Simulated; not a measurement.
The cell is MoSe₂ (2H monolayer); cell and atoms were relaxed with r2SCAN. The sheet's in-plane cell has a = 3.319 Å, b = 3.319 Å (γ = 120.0°), and its outermost atoms lie 3.31 Å apart along the normal. Mo has 6 Se at 2.53 Å; Se has 3 Mo at 2.53 Å.

The questions ask for values computed with an electronic-structure code on this geometry. (Simulation; no magnetic order is allowed.)

Question: What gap does r2SCAN give, and where are the band edges?

Answer: With r2SCAN the gap is 1.52 eV and direct, at K.

Question: How does the gap change from r2SCAN to PBE (12×12×1)?

Answer: PBE gives a direct gap of 1.43 eV at K. The gap differs by -0.09 eV from r2SCAN's.

Question: What does r2SCANh give for the gap (6×6×1 mesh)?

Answer: With r2SCANh the gap is 1.95 eV and direct, at K. The gap differs by +0.43 eV from r2SCAN's.

Question: Estimate the gap with HSE06+SOC on 6×6×1.

Answer: With HSE06+SOC the gap is 1.71 eV and direct, at K. Spin-orbit coupling itself accounts for -0.16 eV. The gap differs by +0.19 eV from r2SCAN's.

Question: How do these values compare with experiment?

Answer:
Set against measured values:
- Gap, measured 1.65 eV (excitonic), the middle of 13 reports from 1.57 to 2.22 eV: r2SCAN 1.52 (-0.13), PBE 1.43 (-0.22), r2SCANh 1.95 (+0.30), HSE06+SOC 1.71 (+0.06) eV. Source: about 1.65 eV (optical gap, neutral exciton X0 PL emission (approximate; not the quasiparticle gap); 5 K; photoluminescence; monolayer; exciton emission line, not the quasiparticle gap; rounded value common to several samples with different substrates, encapsulation and NbSe2 capping; “Localized Excitons in NbSe2-MoSe2 Heterostructures”, 2020, arxiv:2004.02961).
- An end of the range of reports. Source: 1.572 eV (optical gap, neutral 1s exciton PL peak; 300 K; photoluminescence; monolayer; Neutral exciton PL peak, not the quasiparticle gap; exfoliated monolayer region on hBN; “Tuning Interlayer Exciton Emission with TMD Alloys in van der Waals Heterobilayers of Mo0.5W0.5Se2 and Its Binary Counterparts”, 2023, pmc:10609229).
- An end of the range of reports. Source: 2.22 ± 0.02 eV (electronic (quasiparticle) gap, monolayer; 300 K; localized electric force microscopy; monolayer; on ITO glass; monolayer on conducting ITO in ambient air; gap reduced by substrate screening; “Electronic gap characterization at mesoscopic scale via scanning probe microscopy under ambient conditions”, 2022, pmc:9359982).
Measured gaps include zero-point and thermal shifts, optical ones also the exciton binding, and spin-orbit coupling, which only the levels marked +SOC hold. Reports marked as nanostructured, strained, doped, implanted or mixed samples, and transport gaps, were set aside.

The meshes of the hybrids are coarse, so their gaps aren't converged to the digits shown.

Run times: 6 timed runs behind this (inputs of 3 atoms) took 11 to 65 s of wall time each (median 19 s), on 2 threads of AMD EPYC 7R13 (Zen 3), plus one NVIDIA H100 GPU for 4 of the runs. For example: PBE band structure, 11 s on 2 threads; r2SCAN relaxation, 14 s on one NVIDIA H100 GPU, with 2 threads; r2SCAN single point, 18 s on 2 threads; PBE relaxation, 20 s on one NVIDIA H100 GPU, with 2 threads; r2SCANh single point, 37 s on one NVIDIA H100 GPU, with 2 threads. Each time covers all that its run computed. The hosts were shared, so the times are rough. The program was a development build.
